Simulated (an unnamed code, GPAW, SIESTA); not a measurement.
# One calculation of TiRh3, 3 ways

```
Rh Ti
1.0
     3.82200    0.00000    0.00000
     0.00000    3.82200    0.00000
     0.00000    0.00000    3.82200
Rh Ti
3 1
Direct
  0.50116 0.48736 0.00175
  0.49646 0.00331 0.49787
  0.99267 0.49497 0.50336
  0.99757 0.99726 0.00407
```

Atoms were shifted at random by some hundredths of an Å from the given cell, which wasn't relaxed again for these runs.

Alike in all runs: task single point; functional PBEsol; k mesh 7 × 7 × 7; occupations fermi-dirac, width 0.05 eV; no spin polarisation; no spin-orbit coupling. Pressure is positive in compression and, in plane waves, holds the error of the finite cutoff.

```tsv
program and potentials	plane-wave cutoff (eV)	notes	pressure (GPa)	largest force (eV/Å)	energy over the undisturbed cell (meV/atom)
SIESTA, files PseudoDojo sr-pbesol-0.4.1-standard, DZP (energy shift 0.003 Ry; two zetas on semicore shells)	-	atomic basis; 15.75 valence electrons an atom on average	-1.41	0.619	5.93
GPAW, PAW data sets generated for this functional	600	14.25 valence electrons an atom on average	?	?	?
unnamed code, all-electron LAPW, scalar-relativistic	-	-	-4.01	0.509	-
```

Task: Estimate from the other rows what the run with GPAW, PAW data sets generated for this functional gave.

Result: Pressure -2.49 GPa; largest force 0.520 eV/Å; energy over the undisturbed cell 4.96 meV/atom. The other rows, which needn't bracket it: pressure -4.01 to -1.41; largest force 0.509 to 0.619; energy over the undisturbed cell 5.93.

Wall-clock times with 4 atoms in the input: PBEsol single point in the unnamed code, 4.4 min on 2 threads of Arm Neoverse V1. The hosts were shared with other jobs. The unnamed code was a development build.
